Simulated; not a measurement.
# NbRu: a single-point run

The task is a single-point run on NbRu. The structure is shown as the input types it.

Method: DFT, PBEsol, all-electron LAPW, scalar-relativistic.

### Step 1. The structure to begin with

It takes space group C2/m (No. 12, monoclinic). The conventional cell has a = 4.658 Å, b = 3.274 Å, c = 4.237 Å, α = 90.00°, β = 90.20°, γ = 90.00°. Nb (site symmetry 2/m) is surrounded by 4 Ru at 2.68 Å and 4 Nb at 2.85 Å. Around Ru (site symmetry 2/m) lie 4 Nb at 2.68 Å and 4 Ru at 2.85 Å.

Structure file:

```cif
data_structure
_symmetry_space_group_name_H-M 'C2/m'
_symmetry_Int_Tables_number 12
_cell_length_a 4.6579
_cell_length_b 3.2742
_cell_length_c 4.2371
_cell_angle_alpha 90.000
_cell_angle_beta 90.196
_cell_angle_gamma 90.000
_cell_volume 64.62
loop_
_atom_site_label
_atom_site_type_symbol
_atom_site_symmetry_multiplicity
_atom_site_Wyckoff_symbol
_atom_site_fract_x
_atom_site_fract_y
_atom_site_fract_z
_atom_site_occupancy
Nb1 Nb 2 a 0.00000 0.00000 0.00000 1
Ru1 Ru 2 d 0.50000 0.00000 0.50000 1
```

### Step 2. Input and run

input.yaml reads:

```yaml
crystal:
  lattice:
    - [2.328933252, -1.637125, 0.0]
    - [2.328933252, 1.637125, 0.0]
    - [-0.0144865691, 0.0, 4.2370870204]
  atoms:
    - { symbol: Nb, position: [0.0, 0.0, 0.0], spin: 1.0 }
    - { symbol: Ru, position: [0.5, 0.5, 0.5], spin: 1.0 }
magnetization:
  spin_polarized: true
  initial_magnetization: 2.0
  spin_locking: { lock_magnetization: hard }
kpoints:
  mp_grid: { grid: [12, 12, 8] }
scf:
  occupations: { method: fermi_dirac, width: 0.08 }
  max_iter: 50
  n_extra_bands: 1
  lower_state_search: "off"
hamiltonian:
  xc: pbesol
  pseudopotentials: { kind: all_electron, lapw: { basis_error: 0.001 } }
output:
  forces: true
  stress: true
  eigenvalues: false
```

The run is started by

```
dft run input.yaml --threads 1 --pin off --max-ram 3072MiB --backend cpu --events-out ev --progress --plain --runs-dir out
```

What happens when this is run?

The program finished normally, with warnings (moment headroom below auto). Its log warns: «the band count 30 (scf.n_extra_bands) hosts the net moment |M| = 2.0000 μB (N_el = 55) but caps the reachable moment at 2·n_bands − N_el = 5.0000 μB ...»

In the input, scf.n_extra_bands is 1. The risk: too few bands. It still converged here, which does not make the setting sound.

The test: delete scf.n_extra_bands (the default then holds).

Timing: of two timed runs behind this (inputs of 2 atoms), the shorter took 3.2 min of wall time and the longer 3.6 min, on one thread of Arm Neoverse V1. The machines were shared with other jobs. The program was a development build.
